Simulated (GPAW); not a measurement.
# HoSb (Fm-3m) in GPAW: single point with PBE

Aim: the single point of HoSb with PBE.

Program: GPAW 26.7.0. These are calculated values, not measurements. Logs are shortened: lines on timing, memory, paths and dates and some standing lists are left out, and cuts for length are marked. The log counts tension as positive stress, the text compression.

## Step 1: The crystal as given

It takes space group Fm-3m (No. 225, cubic). The conventional cell has a = 6.130 Å, b = 6.130 Å, c = 6.130 Å, α = 90.00°, β = 90.00°, γ = 90.00°. Ho (site symmetry m-3m) is surrounded by 6 Sb at 3.06 Å. Around Sb (site symmetry m-3m) lie 6 Ho at 3.06 Å.

## Step 2: Single point, PBE, collinear spin, ferromagnetic start

The input, run.py:

```python
import spglib
from ase import Atoms
from ase.dft.bandgap import bandgap
from ase.io import read, write
from ase.units import GPa
from gpaw import GPAW, PW

atoms = read('HoSb.cif')
cell, positions, numbers = spglib.find_primitive(
    (atoms.cell[:], atoms.get_scaled_positions(), atoms.numbers), symprec=1e-4)
atoms = Atoms(numbers, cell=cell, scaled_positions=positions, pbc=True)
atoms.set_initial_magnetic_moments([4.0, 0.0])

calc = GPAW(mode=PW(500),
            xc='PBE',
            kpts={'size': (5, 5, 5), 'gamma': True},
            occupations={'name': 'fermi-dirac', 'width': 0.05},
            nbands=33,
            convergence={'density': 1e-05, 'energy': 1e-05},
            maxiter=50,
            txt='gpaw.txt')
atoms.calc = calc
energy = atoms.get_potential_energy()
forces = atoms.get_forces()
stress = atoms.get_stress()
calc.write('gs.gpw')
write('result.traj', atoms)
print(f'Energy: {energy:.6f} eV')
print('Forces (eV/A):')
print(forces.round(4))
print('Stress (GPa):', (stress / GPa).round(3))
print('Moments:', calc.get_magnetic_moments().round(3))
print('Fermi level:', round(calc.get_fermi_level(), 4), 'eV')
print(f'Gap: {bandgap(calc)[0]:.4f} eV, direct: {bandgap(calc, direct=True)[0]:.4f} eV')
```

The input, HoSb.cif:

```cif
data_HoSb
_cell_length_a 6.13000000
_cell_length_b 6.13000000
_cell_length_c 6.13000000
_cell_angle_alpha 90.00000000
_cell_angle_beta 90.00000000
_cell_angle_gamma 90.00000000
_space_group_name_H-M_alt 'Fm-3m'
_space_group_name_Hall '-F 4 2 3'
_space_group_IT_number 225
loop_
_space_group_symop_operation_xyz
'x,y,z'
'-x,-y,-z'
'-y,x,z'
'y,-x,-z'
'-x,-y,z'
'x,y,-z'
'y,-x,z'
'-y,x,-z'
'x,-y,-z'
'-x,y,z'
'-y,-x,-z'
'y,x,z'
'-x,y,-z'
'x,-y,z'
'y,x,-z'
'-y,-x,z'
'z,x,y'
'-z,-x,-y'
'z,-y,x'
'-z,y,-x'
'z,-x,-y'
'-z,x,y'
'z,y,-x'
'-z,-y,x'
'-z,x,-y'
'z,-x,y'
'-z,-y,-x'
'z,y,x'
'-z,-x,y'
'z,x,-y'
'-z,y,x'
'z,-y,-x'
'y,z,x'
'-y,-z,-x'
'x,z,-y'
'-x,-z,y'
'-y,z,-x'
'y,-z,x'
'-x,z,y'
'x,-z,-y'
'-y,-z,x'
'y,z,-x'
'-x,-z,-y'
'x,z,y'
'y,-z,-x'
'-y,z,x'
'x,-z,y'
'-x,z,-y'
'x,y+1/2,z+1/2'
'-x,-y+1/2,-z+1/2'
'-y,x+1/2,z+1/2'
[... 62 lines left out ...]
'-z+1/2,-x,-y+1/2'
'z+1/2,-y,x+1/2'
'-z+1/2,y,-x+1/2'
'z+1/2,-x,-y+1/2'
'-z+1/2,x,y+1/2'
'z+1/2,y,-x+1/2'
'-z+1/2,-y,x+1/2'
'-z+1/2,x,-y+1/2'
'z+1/2,-x,y+1/2'
'-z+1/2,-y,-x+1/2'
'z+1/2,y,x+1/2'
'-z+1/2,-x,y+1/2'
'z+1/2,x,-y+1/2'
'-z+1/2,y,x+1/2'
'z+1/2,-y,-x+1/2'
'y+1/2,z,x+1/2'
'-y+1/2,-z,-x+1/2'
'x+1/2,z,-y+1/2'
'-x+1/2,-z,y+1/2'
'-y+1/2,z,-x+1/2'
'y+1/2,-z,x+1/2'
'-x+1/2,z,y+1/2'
'x+1/2,-z,-y+1/2'
'-y+1/2,-z,x+1/2'
'y+1/2,z,-x+1/2'
'-x+1/2,-z,-y+1/2'
'x+1/2,z,y+1/2'
'y+1/2,-z,-x+1/2'
'-y+1/2,z,x+1/2'
'x+1/2,-z,y+1/2'
'-x+1/2,z,-y+1/2'
'x+1/2,y+1/2,z'
'-x+1/2,-y+1/2,-z'
'-y+1/2,x+1/2,z'
'y+1/2,-x+1/2,-z'
'-x+1/2,-y+1/2,z'
'x+1/2,y+1/2,-z'
'y+1/2,-x+1/2,z'
'-y+1/2,x+1/2,-z'
'x+1/2,-y+1/2,-z'
'-x+1/2,y+1/2,z'
'-y+1/2,-x+1/2,-z'
'y+1/2,x+1/2,z'
'-x+1/2,y+1/2,-z'
'x+1/2,-y+1/2,z'
'y+1/2,x+1/2,-z'
'-y+1/2,-x+1/2,z'
'z+1/2,x+1/2,y'
'-z+1/2,-x+1/2,-y'
'z+1/2,-y+1/2,x'
'-z+1/2,y+1/2,-x'
'z+1/2,-x+1/2,-y'
'-z+1/2,x+1/2,y'
'z+1/2,y+1/2,-x'
'-z+1/2,-y+1/2,x'
'-z+1/2,x+1/2,-y'
'z+1/2,-x+1/2,y'
'-z+1/2,-y+1/2,-x'
'z+1/2,y+1/2,x'
'-z+1/2,-x+1/2,y'
'z+1/2,x+1/2,-y'
'-z+1/2,y+1/2,x'
'z+1/2,-y+1/2,-x'
'y+1/2,z+1/2,x'
'-y+1/2,-z+1/2,-x'
'x+1/2,z+1/2,-y'
'-x+1/2,-z+1/2,y'
'-y+1/2,z+1/2,-x'
'y+1/2,-z+1/2,x'
'-x+1/2,z+1/2,y'
'x+1/2,-z+1/2,-y'
'-y+1/2,-z+1/2,x'
'y+1/2,z+1/2,-x'
'-x+1/2,-z+1/2,-y'
'x+1/2,z+1/2,y'
'y+1/2,-z+1/2,-x'
'-y+1/2,z+1/2,x'
'x+1/2,-z+1/2,y'
'-x+1/2,z+1/2,-y'
loop_
_atom_site_label
_atom_site_type_symbol
_atom_site_symmetry_multiplicity
_atom_site_Wyckoff_symbol
_atom_site_fract_x
_atom_site_fract_y
_atom_site_fract_z
_atom_site_occupancy
Ho1 Ho 4 a 0.0000000000 0.0000000000 0.0000000000 1
Sb1 Sb 4 b 0.5000000000 0.0000000000 0.0000000000 1
```

Potentials or basis: GPAW PAW data sets (gpaw-data 1.2.1), pw.

Run with:

```
$ OMP_NUM_THREADS=1 python run.py
```

gpaw.txt:

```text
__  _  _
 | _ |_)|_||  |
 |__||  | ||/\| - 26.7.0

Input parameters:
  mode=PW(ecut=500.0),
  convergence={'density': 1e-05, 'energy': 1e-05},
  kpts=MonkhorstPack(size=(5, 5, 5), gamma=True),
  maxiter=50,
  nbands=33,
  occupations=Occupations(name='fermi-dirac', width=0.05),
  xc=XC(name='PBE')

Diagonalizing LCAO Hamiltonian
Converting LCAO to pw mode

                Sb

       Ho

Atoms  # Å, Bohr magnetons
|   | symbol |        x |        y |        z |    initial magnetic moments |
|---|--------|----------|----------|----------|-----------------------------|
| 0 |     Ho | 0.000000 | 0.000000 | 0.000000 | ( 0.0000,  0.0000,  4.0000) |
| 1 |     Sb | 3.065000 | 3.065000 | 3.065000 | ( 0.0000,  0.0000,  0.0000) |

Unit cell  # Å
| periodic |        x |        y |        z |  lengths |    angles |
|----------|----------|----------|----------|----------|-----------|
|      yes | 0.000000 | 3.065000 | 3.065000 | 4.334565 | 60.000000 |
|      yes | 3.065000 | 0.000000 | 3.065000 | 4.334565 | 60.000000 |
|      yes | 3.065000 | 3.065000 | 0.000000 | 4.334565 | 60.000000 |

Number of symmetries: 48
Symmetry operations  # r_c * U_cc + t_c -> r_c
|    | kind |            matrix            |
|----|------|------------------------------|
|  0 |  σ   |  1, 0, 0,  1, 0,-1,  1,-1, 0 |
|  1 |  C2  |  1, 0, 0,  1,-1, 0,  1, 0,-1 |
|  2 |  E   |  1, 0, 0,  0, 1, 0,  0, 0, 1 |
|  3 |  σ   |  1, 0, 0,  0, 0, 1,  0, 1, 0 |
|  4 |  C4  |  1, 0,-1,  1, 0, 0,  1,-1, 0 |
|  5 |  S6  |  1, 0,-1,  1,-1, 0,  1, 0, 0 |
|  6 |  σ   |  1, 0,-1,  0, 1,-1,  0, 0,-1 |
|  7 |  C3  |  1, 0,-1,  0, 0,-1,  0, 1,-1 |
|  8 |  S6  |  1,-1, 0,  1, 0, 0,  1, 0,-1 |
|  9 |  C4  |  1,-1, 0,  1, 0,-1,  1, 0, 0 |
| 10 |  C3  |  1,-1, 0,  0,-1, 1,  0,-1, 0 |
| 11 |  σ   |  1,-1, 0,  0,-1, 0,  0,-1, 1 |
| 12 |  σ   |  0, 1, 0,  1, 0, 0,  0, 0, 1 |
| 13 |  C4  |  0, 1, 0,  0, 1,-1, -1, 1, 0 |
| 14 |  C3  |  0, 1, 0,  0, 0, 1,  1, 0, 0 |
| 15 |  S6  |  0, 1, 0, -1, 1, 0,  0, 1,-1 |
| 16 |  C2  |  0, 1,-1,  1, 0,-1,  0, 0,-1 |
| 17 |  σ   |  0, 1,-1,  0, 1, 0, -1, 1, 0 |
| 18 |  S4  |  0, 1,-1,  0, 0,-1,  1, 0,-1 |
| 19 |  C4  |  0, 1,-1, -1, 1, 0,  0, 1, 0 |
| 20 |  C3  |  0, 0, 1,  1, 0, 0,  0, 1, 0 |
| 21 |  σ   |  0, 0, 1,  0, 1, 0,  1, 0, 0 |
| 22 |  S6  |  0, 0, 1,  0,-1, 1, -1, 0, 1 |
| 23 |  C4  |  0, 0, 1, -1, 0, 1,  0,-1, 1 |
| 24 |  S4  |  0, 0,-1,  1, 0,-1,  0, 1,-1 |
| 25 |  C3  |  0, 0,-1,  0, 1,-1,  1, 0,-1 |
| 26 |  C2  |  0, 0,-1,  0,-1, 0, -1, 0, 0 |
| 27 |  S6  |  0, 0,-1, -1, 0, 0,  0,-1, 0 |
| 28 |  S4  |  0,-1, 1,  1,-1, 0,  0,-1, 0 |
| 29 |  C4  |  0,-1, 1,  0, 0, 1, -1, 0, 1 |
| 30 |  C2  |  0,-1, 1,  0,-1, 0,  1,-1, 0 |
| 31 |  σ   |  0,-1, 1, -1, 0, 1,  0, 0, 1 |
| 32 |  C3  |  0,-1, 0,  1,-1, 0,  0,-1, 1 |
| 33 |  S6  |  0,-1, 0,  0, 0,-1, -1, 0, 0 |
[... 123 lines left out ...]
  Old densities: 10
  SVD Regularization: 0.005
  Good broyden scale: 1.0
  Trust region scale: 1.0
  Backstep threshold: 4.0
  History deletion threshold: 6.0
  Fourier metric: weight=20.0, sigma=0.015

occupation numbers:
  Fermi-Dirac:
    width: 0.0500  # eV

poisson solver:
  ecut: 4000.0  # eV

xc functional:
  name: PBE with 2 nearest neighbor stencil

convergence criteria:
- Maximum integral of absolute [dens]ity change: 1e-05 electrons / valence electron
- Maximum [total energy] change in last 3 cyles: 1e-05 eV / valence electron
- Maximum integral of absolute [eigenst]ate change: 4e-08 eV^2 / valence electron
maximum number of iterations: 50

SCF iterations
|iter     | |      energy | eigst |  dens |  magmom |
|---------|-|-------------|-------|-------|---------|
|iter:   1| |  -23.912740 | +0.11 |       |  +3.8306|
|iter:   2| |  -10.053295 | -1.00 | -0.51 |  +3.6492|
|iter:   3| |  -10.022211 | -2.68 | -1.35 |  +3.6387|
|iter:   4| |  -10.026727 | -2.99 | -1.35 |  +3.6676|
|iter:   5| |  -10.007453 | -3.36 | -1.48 |  +3.6756|
|iter:   6| |  -10.020646 | -3.57 | -1.66 |  +3.7038|
|iter:   7| |  -10.027707 | -3.85 | -1.99 |  +3.7224|
|iter:   8| |  -10.028055 | -4.06 | -2.35 |  +3.7321|
|iter:   9| |  -10.028134 | -5.40 | -2.93 |  +3.7315|
|iter:  10| |  -10.028348c| -5.73 | -3.21 |  +3.7307|
|iter:  11| |  -10.028499 | -6.22 | -3.57 |  +3.7301|
|iter:  12| |  -10.028543c| -6.77 | -3.75 |  +3.7302|
|iter:  13| |  -10.028569c| -7.29 | -4.00 |  +3.7304|
|iter:  14| |  -10.028578c| -7.70c| -4.24 |  +3.7308|
|iter:  15| |  -10.028581c| -7.88c| -4.72 |  +3.7309|
|iter:  16| |  -10.028587c| -8.20c| -5.00 |  +3.7312|
|iter:  17| |  -10.028587c| -8.83c| -5.73c|  +3.7311|

Converged in 17 steps
Energy contributions relative to reference atoms: (reference = -519588.517760)

Energy contributions:
  Kinetic:         -52.979277
  Coulomb:          47.566261
  Zero:              1.197846
  External:          0.000000
  Xc:               -5.712245
  Entropy:          -0.202343
  Spinorbit:         0.000000
  ----------------------------
  Free energy:     -10.129759
  Extrapolated:    -10.028587

dipole moment: (-31.288225, -31.288225, -31.288225)  # |e|*Ang

Total magnetic moment: (0.000000, 0.000000, 3.731150)

Local magnetic moments
|        x |        y |        z |
|----------|----------|----------|
| 0.000000 | 0.000000 | 3.596574 |  # Ho   0
| 0.000000 | 0.000000 | 0.026622 |  # Sb   1

Fermi level: 7.411
Eigenvalues  # (at kpt = [0.000, 0.000, 0.000])
| band index |      eig [eV] | occ [0-1] |      eig [eV] | occ [0-1] |
|------------|---------------|-----------|---------------|-----------|
|          0 |       -40.507 |     1.000 |       -38.931 |     1.000 |
|        ... |               |           |               |           |
|          8 |       -15.363 |     1.000 |       -14.247 |     1.000 |
|          9 |        -2.263 |     1.000 |        -2.184 |     1.000 |
|         10 |         4.497 |     1.000 |         7.070 |     0.999 |
|         11 |         4.497 |     1.000 |         7.070 |     0.999 |
|         12 |         4.497 |     1.000 |         7.070 |     0.999 |
|         13 |         4.672 |     1.000 |         7.339 |     0.808 |
|         14 |         4.672 |     1.000 |         7.435 |     0.379 |
|         15 |         4.672 |     1.000 |         7.435 |     0.379 |
|         16 |         4.724 |     1.000 |         7.435 |     0.379 |
|         17 |         8.758 |     0.000 |         9.129 |     0.000 |
|         18 |         8.758 |     0.000 |         9.129 |     0.000 |
|         19 |         8.758 |     0.000 |         9.129 |     0.000 |
|         20 |         9.365 |     0.000 |         9.604 |     0.000 |
|         21 |         9.365 |     0.000 |         9.604 |     0.000 |
|         22 |         9.365 |     0.000 |         9.604 |     0.000 |
|        ... |               |           |               |           |
|         32 |        20.915 |     0.000 |        21.296 |     0.000 |

No gap
No difference between direct/indirect transitions

Forces  # eV/Ang
|        x |        y |        z |
|----------|----------|----------|
| -0.00000 |  0.00000 | -0.00000 |  # Ho   0
|  0.00000 | -0.00000 | -0.00000 |  # Sb   1

Stress tensor  # eV/Ang^3
|         x |         y |         z |
|-----------|-----------|-----------|
| -0.018113 | -0.000000 | -0.000000 |
| -0.000000 | -0.018113 |  0.000000 |
| -0.000000 |  0.000000 | -0.018113 |

# Writing to gs.gpw (mode='')
```

It took 23 s on 1 thread of Intel Xeon 6975P-C (Granite Rapids), shared host; peak memory 0.2 GiB.

These settings aren't checked as converged: the numbers below hold their error.

Results:

```yaml
Free_energy: -10.1298 eV
Pressure: 2.9 GPa
Band_gap_on_the_k_mesh: none (metal or under the smearing width)
Net_moment: 3.73 μB per cell
Site_moments: Ho +3.60; Sb +0.03 μB
```

Caveat: the cutoff is short for stress and forces, so pressures can be off by a GPa or more; one-centre terms of the f shell are cut off; the magnetic or orbital state may not be the lowest; spin-orbit coupling is left out, which moves the levels of the heavy elements; without U or exact exchange the f levels are misplaced, which can close gaps and shift moments and volumes.
